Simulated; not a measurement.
BeTe, one cell by several methods

```yaml
crystal:
  lattice:
    - [0.00000, 2.77000, 2.77000]
    - [2.77000, 0.00000, 2.77000]
    - [2.77000, 2.77000, 0.00000]
  atoms:
    - { symbol: Be, position: [0.00313, 0.00313, 0.00313] }
    - { symbol: Te, position: [0.75000, 0.75000, 0.75000] }
```

Atoms are numbered in the order listed.

The cell comes from COD entry 9008838, which wasn't checked; take it as a given geometry. It differs from other determinations. The listed cell was then made from it by scaling, straining or moving an atom.

Spin–orbit coupling is left out, though it moves levels of the heavy atoms by tenths of an eV or more.

Levels of theory: DFT, PBE, PAW with the program's default frozen-core files, scalar-relativistic; DFT, PBE, all-electron PAW with datasets made for the crystal, scalar-relativistic; DFT, PBE, all-electron LAPW, scalar-relativistic.

For PAW: a Γ-centred 11×11×11 k mesh, Fermi–Dirac smearing of 0.03 eV, cutoff 420 eV, no spin polarisation. The crystal-made all-electron datasets (AE datasets) take a cutoff of 180 eV at this cell. LAPW targets a basis error of 0.5 meV/atom. The runs share mesh, smearing and spin set-up. Plane-wave (PAW) pressures include the program's estimate of the Pulay term.

Stress and pressure are positive in compression.

The change that made this cell: atom 1 (Be) moved by (0.0173, 0.0173, 0.0173) Å.

No spin–orbit coupling: at heavy atoms the gradients can be off by tens of per cent for that reason.

| quantity | PAW | AE datasets | LAPW |
| --- | --- | --- | --- |
| pressure (GPa) | 4.30 | 4.29 | 4.29 |
| stress yz (GPa) | -0.37 | -0.37 | -0.37 |
| stress xz (GPa) | -0.37 | -0.37 | -0.37 |
| stress xy (GPa) | -0.37 | -0.37 | -0.37 |
| force on Be1, x (eV/Å) | -0.125 | -0.125 | -0.125 |
| force on Te2, x (eV/Å) | 0.125 | 0.125 | 0.125 |
| band gap (eV) | 1.778 | 1.778 | 1.778 |
| field gradient Vzz at Te2 (10²¹ V/m²) | ? | ? | – |

(1) Fill in "AE datasets" for the row "field gradient Vzz at Te2 (10²¹ V/m²)".

(2) What belongs in the row "field gradient Vzz at Te2 (10²¹ V/m²)", column "PAW"?

Results:

(1) -0.21.

(2) -0.25.

Run times: 3 timed runs behind this (inputs of 2 atoms) needed 8.5 to 36 s of wall time each, on one thread (processor not recorded). The program was a development build.
